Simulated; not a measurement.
## P2Pt, a database entry at a rescaled volume

```xyz
12
Lattice="5.7013 0.0000 0.0000 0.0000 5.7013 0.0000 0.0000 0.0000 5.7013" Properties=species:S:1:pos:R:3 pbc="T T T"
Pt    0.0000    0.0000    0.0000
Pt    2.8507    0.0000    2.8507
Pt    2.8507    2.8507    0.0000
Pt    0.0000    2.8507    2.8507
P     2.2463    2.2463    2.2463
P     0.6043    3.4550    5.0970
P     5.0970    0.6043    3.4550
P     3.4550    5.0970    0.6043
P     3.4550    3.4550    3.4550
P     5.0970    2.2463    0.6043
P     0.6043    5.0970    2.2463
P     2.2463    0.6043    5.0970
```

Single point with r2SCAN, no spin polarisation. Cutoff 500 eV, PAW datasets, 5×5×5 Γ-centred k mesh, tetrahedron filling.

**Question.** Give the Bader charges.

**Answer.** Bader charges in e: P +0.09, Pt -0.17. In the mean P gives up most and Pt takes most.

**Question.** What does the stress say?

**Answer.** The pressure is 3.6 GPa (compression positive), so with the atoms held at these fractions the cell would first expand; the forces are large, so a full relaxation may end otherwise.

**Question.** What is the character of the valence top and the conduction bottom?

**Answer.** Within 0.7 eV of the edges, the states project mainly on P p (84 %) below the gap and on P p (45 %), Pt d (31 %) and P s (18 %) above it.

**Question.** Which atom feels the largest force, and which way?

**Answer.** The largest is on P6 (and as large on other atoms): 1.30 eV/Å, components (0.75, 0.75, -0.75). It makes 180° with the line to a nearest neighbour, P10 at 2.09 Å, pointing away from it.

**Question.** Is there a gap, and of what kind?

**Answer.** The gap is 1.28 eV, indirect (the least direct gap found is 1.64 eV). A semilocal functional usually gives too small a gap.

**Question.** What is the formation energy?

**Answer.** -0.77 eV an atom against the elements' usual phases (free molecules for gases, crystals otherwise, with no correction for O₂ or N₂), so it is bound against them; other compounds may still compete. Relaxing would lower it.

Origin: a database entry at a rescaled volume. Caveats: empty levels are not fully converged; no spin-orbit coupling, which can shift this gap by tenths of an eV; forces and stress under tetrahedra may miss the slope of the energy.

Run time: the run behind this (12 atoms in its input) took 3.2 min on one thread (processor not recorded). The program was a development build.
